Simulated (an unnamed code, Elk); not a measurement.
## Sc: computed DOS

```
Sc
1.0
     0.00000    2.27050    2.27050
     2.27050    0.00000    2.27050
     2.27050    2.27050    0.00000
Sc
1
Direct
  0.00000 0.00000 0.00000
```

Conventional cell: a = 4.541 Å, b = 4.541 Å, c = 4.541 Å, α = 90.00°, β = 90.00°, γ = 90.00°. Sc (atom 1) has 12 Sc at 3.21 Å as nearest neighbours.

The cell is COD entry 9008483, as deposited and not checked against the literature; nothing was relaxed.

Spin polarisation is left out, and whether a magnetic state lies lower isn't shown here.

Level of theory: Elk 11.2.3 with local patches, DFT, PBE, all-electron APW+lo, Dirac cores, scalar-relativistic bands.

The runs use a Γ-centred 11×11×11 k mesh, Fermi–Dirac smearing of 0.0816 eV, R·Kmax = 8 on the mean sphere radius, lmax = 10, no spin polarisation; the unnamed code's LAPW agrees with Elk's plain run of this crystal in finding no gap (where the two part, Elk's levels and gaps are left out).

(1) Which of the resolved shells contributes most within 0.3 eV of the Fermi level?

(2) Tabulate the density of states.

## Answers

(1) Sc d, with 47 % of all states there; Sc p follows with 6 %.

(2) States per eV and cell, averaged over 0.6 eV, from -5.5 to 3.5 eV, with energies (bin centres) from the Fermi level; empty bins are left out. The partial columns, the largest 4 alone, are parts inside the muffin-tin spheres by angular momentum, or the part between the spheres (interstitial), summed over atoms of an element.
| E (eV) | total | Sc d | interstitial | Sc p | Sc s |
| --- | --- | --- | --- | --- | --- |
| -5.3 | 0.01 | 0.00 | 0.01 | 0.00 | 0.00 |
| -4.8 | 0.08 | 0.00 | 0.06 | 0.00 | 0.02 |
| -4.2 | 0.14 | 0.00 | 0.11 | 0.00 | 0.03 |
| -3.6 | 0.20 | 0.01 | 0.15 | 0.01 | 0.04 |
| -3.0 | 0.28 | 0.01 | 0.20 | 0.02 | 0.05 |
| -2.4 | 0.40 | 0.04 | 0.28 | 0.02 | 0.06 |
| -1.9 | 0.71 | 0.15 | 0.45 | 0.04 | 0.07 |
| -1.3 | 1.02 | 0.32 | 0.59 | 0.05 | 0.06 |
| -0.7 | 1.00 | 0.43 | 0.50 | 0.04 | 0.02 |
| -0.1 | 1.88 | 0.89 | 0.87 | 0.10 | 0.01 |
| 0.5 | 1.63 | 0.84 | 0.69 | 0.09 | 0.00 |
| 1.0 | 1.82 | 1.05 | 0.67 | 0.07 | 0.01 |
| 1.6 | 1.48 | 1.02 | 0.42 | 0.03 | 0.00 |
| 2.2 | 1.60 | 1.25 | 0.34 | 0.01 | 0.00 |
| 2.8 | 1.80 | 1.44 | 0.33 | 0.02 | 0.01 |
| 3.3 | 1.66 | 1.42 | 0.22 | 0.01 | 0.00 |

Wall time: unnamed code, 7.6 s on one thread (processor not recorded). Time covers all that its run computed. The unnamed code was a development build.
